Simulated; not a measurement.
The system is NaMgF3.

```xyz
5
Lattice="3.9508 0.0000 0.0000 0.0000 3.9508 0.0000 0.0000 0.0000 3.9508" Properties=species:S:1:pos:R:3 pbc="T T T"
Mg    1.9754    1.9754    1.9754
Na    0.0000    0.0000    0.0000
F     0.0000    1.9754    1.9754
F     1.9754    0.0000    1.9754
F     1.9754    1.9754    0.0000
```

The cell comes from a database or a generator and needn't be the stable form of this composition.

```yaml
Program: an electronic-structure code
Task: relaxation of cell and atoms
Functional: PBEsol
Potentials_or_basis: built-in PAW
Cutoff: "420 eV (not typed: the program's choice for these potentials)"
k_mesh: 7 × 7 × 7
Occupations: fermi-dirac, width 0.05 eV
Spin: no spin polarisation
```

At the start: volume 12.33 Å³/atom.

Q: Where does the relaxation end?

A: It ends after 6 steps and the volume is 11.93 Å³/atom (-3.3 %); space group Pm-3m (No. 221, to 0.05 Å).

Step by step:
| step | energy change (eV) | largest force (eV/Å) | volume (Å³) |
| --- | --- | --- | --- |
| 1 | 0.0000 | 0.0000 | 61.67 |
| 2 | -0.0118 | 0.0000 | 60.90 |
| 3 | -0.0207 | 0.0000 | 59.78 |
| 4 | -0.0149 | 0.0000 | 59.78 |
| 5 | -0.0154 | 0.0000 | 59.65 |
| 6 | -0.0147 | 0.0000 | 59.65 |

Final structure:
```xyz
5
Lattice="3.9073 0.0000 0.0000 0.0000 3.9073 0.0000 0.0000 0.0000 3.9073" Properties=species:S:1:pos:R:3 pbc="T T T"
Mg    1.9536    1.9536    1.9536
Na    0.0000    0.0000    0.0000
F     0.0000    1.9536    1.9536
F     1.9536    0.0000    1.9536
F     1.9536    1.9536    0.0000
```

Caveat: the plane-wave basis is chosen anew once the cell has moved, so the energies of steps on either side of that aren't comparable; the pressure holds a Pulay correction of +0.6 GPa for the finite cutoff; the PAW data sets come from PBE, with cores solved anew for the run's functional, which leaves a small shift of forces and pressure.

Run time: a run of the PBEsol cell relaxation behind this (5 atoms in its input) took 8.2 s of wall time on one thread of Intel Xeon at 2.3 GHz, with a peak memory of 0.37 GiB. Command: `dft run input.yaml --threads 1 --pin off --max-ram 3584MiB --backend cpu --events-out ev --progress --plain --runs-dir out`. The host was shared with other jobs. The program was a development build.
